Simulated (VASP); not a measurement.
Set up this calculation in VASP 6.6.1, as an ASE script.

* Task: single point
* Functional: RPBE
* Potentials or basis: VASP PAW PBE potentials, release 64 (Sc_sv, Al)
* Cutoff: 500 eV
* k mesh: 6 × 6 × 5
* Occupations: gaussian, width 0.05 eV
* Spin: no spin polarisation
* Further INCAR settings: ALGO = Normal; EDIFF = 1.00e-06

The structure of Sc2Al lies in Sc2Al.cif:

```cif
data_Sc2Al
_cell_length_a 4.89261140
_cell_length_b 4.89261140
_cell_length_c 6.16142057
_cell_angle_alpha 90.00000000
_cell_angle_beta 90.00000000
_cell_angle_gamma 120.00000000
_space_group_name_H-M_alt 'P6_3/mmc'
_space_group_name_Hall '-P 6c 2c'
_space_group_IT_number 194
loop_
_space_group_symop_operation_xyz
'x,y,z'
'-x,-y,-z'
'x-y,x,z+1/2'
'-x+y,-x,-z+1/2'
'-y,x-y,z'
'y,-x+y,-z'
'-x,-y,z+1/2'
'x,y,-z+1/2'
'-x+y,-x,z'
'x-y,x,-z'
'y,-x+y,z+1/2'
'-y,x-y,-z+1/2'
'-y,-x,-z+1/2'
'y,x,z+1/2'
'-x,-x+y,-z'
'x,x-y,z'
'-x+y,y,-z+1/2'
'x-y,-y,z+1/2'
'y,x,-z'
'-y,-x,z'
'x,x-y,-z+1/2'
'-x,-x+y,z+1/2'
'x-y,-y,-z'
'-x+y,y,z'
loop_
_atom_site_label
_atom_site_type_symbol
_atom_site_symmetry_multiplicity
_atom_site_Wyckoff_symbol
_atom_site_fract_x
_atom_site_fract_y
_atom_site_fract_z
_atom_site_occupancy
Sc1 Sc 2 d 0.6666666667 0.3333333333 0.2500000000 1
Sc2 Sc 2 a 0.0000000000 0.0000000000 0.5000000000 1
Al1 Al 2 c 0.6666666667 0.3333333333 0.7500000000 1
```

The cell comes from a database or a generator and needn't be the stable form of this composition.

The input as run:

run.py

```python
from ase.calculators.vasp import Vasp
from ase.dft.bandgap import bandgap
from ase.io import read

atoms = read('Sc2Al.cif', primitive_cell=True, subtrans_included=False)
calc = Vasp(
    directory='calc',
    xc='rpbe',
    pp='PBE',
    setups='minimal',
    prec='Accurate',
    encut=500,
    ediff=1e-06,
    ismear=0,
    sigma=0.05,
    lreal=False,
    lasph=True,
    nelm=100,
    algo='Normal',
    isif=2,
    lwave=False,
    lcharg=True,
    lelf=True,
    lvhar=True,
    kpts=[6, 6, 5],
    gamma=True,
)
atoms.calc = calc

print('energy (eV):', atoms.get_potential_energy())
print('free energy (eV):', atoms.get_potential_energy(force_consistent=True))
print('forces (eV/A):')
print(atoms.get_forces())
print('stress (eV/A^3, Voigt):', atoms.get_stress())
print('Fermi level (eV):', calc.get_fermi_level())
gap, top, bottom = bandgap(calc)
print('band gap (eV):', gap, 'from (spin, k, band)', top, 'to', bottom)
```

Potentials or basis: VASP PAW PBE potentials, release 64 (Sc_sv, Al).

The run is started by

```bash
$ python run.py
```

It gave:

| Item | Value |
| --- | --- |
| Pressure | 2.3 GPa |
| Band gap on the k mesh | none (metal or under the smearing width) |

Caveat: the PAW data sets were made with another functional, which shifts forces and pressure a little.

Run time: 3.1 min on 1 thread of AMD EPYC 7R43 64-Core Processor (Zen 3), on a shared host, peak memory 0.22 GiB.
